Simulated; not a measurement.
**Two states of FeBiO$_{3}$**

```yaml
crystal:
  lattice:
    - [2.79611, 1.61434, 4.64126]
    - [-2.79611, 1.61434, 4.64126]
    - [0.00000, -3.22868, 4.64126]
  atoms:
    - { symbol: Bi, position: [0.00000, 0.00000, 0.00000] }
    - { symbol: Bi, position: [0.50000, 0.50000, 0.50000] }
    - { symbol: Fe, position: [0.22153, 0.22153, 0.22153] }
    - { symbol: Fe, position: [0.72153, 0.72153, 0.72153] }
    - { symbol: O, position: [0.40139, 0.52219, 0.93599] }
    - { symbol: O, position: [0.93599, 0.40139, 0.52219] }
    - { symbol: O, position: [0.52219, 0.93599, 0.40139] }
    - { symbol: O, position: [0.43599, 0.02219, 0.90139] }
    - { symbol: O, position: [0.02219, 0.90139, 0.43599] }
    - { symbol: O, position: [0.90139, 0.43599, 0.02219] }
```

Method: PBE; PAW, plane waves to 420 eV, 4×4×4 Γ-centred mesh, gaussian occupations (width 0.0131 eV), atoms fixed.

State A: Fe3 up, Fe4 up (collinear spin). State B: Fe3 down, Fe4 up (collinear spin).

Q: Compare the two self-consistent states.

A: State B is lower by 73.1 meV an atom at zero smearing.

```
state  free energy (meV/atom)  largest moment in a small sphere (μB)  net moment (μB/cell)  gap on mesh (eV)  pressure (GPa)  largest force (eV/Å)
    A                    73.1                                   3.18                  8.03             metal             0.8                  0.57
    B                     0.0                                   3.47                  0.00              0.93             1.9                  0.29
```

Origin: a database entry at a rescaled volume. Caveats: no spin-orbit coupling, which can shift this gap by tenths of an eV; gaps of Fe, Co and Ni magnets come out low on these datasets; semilocal functionals often miss the gap of such magnets; the k mesh is coarse if the cell is a metal.

Of two timed runs behind this (inputs of 10 atoms), the shorter took 37 s of wall time and the longer 64 s, on 2 threads (processor not recorded). The program was a development build.
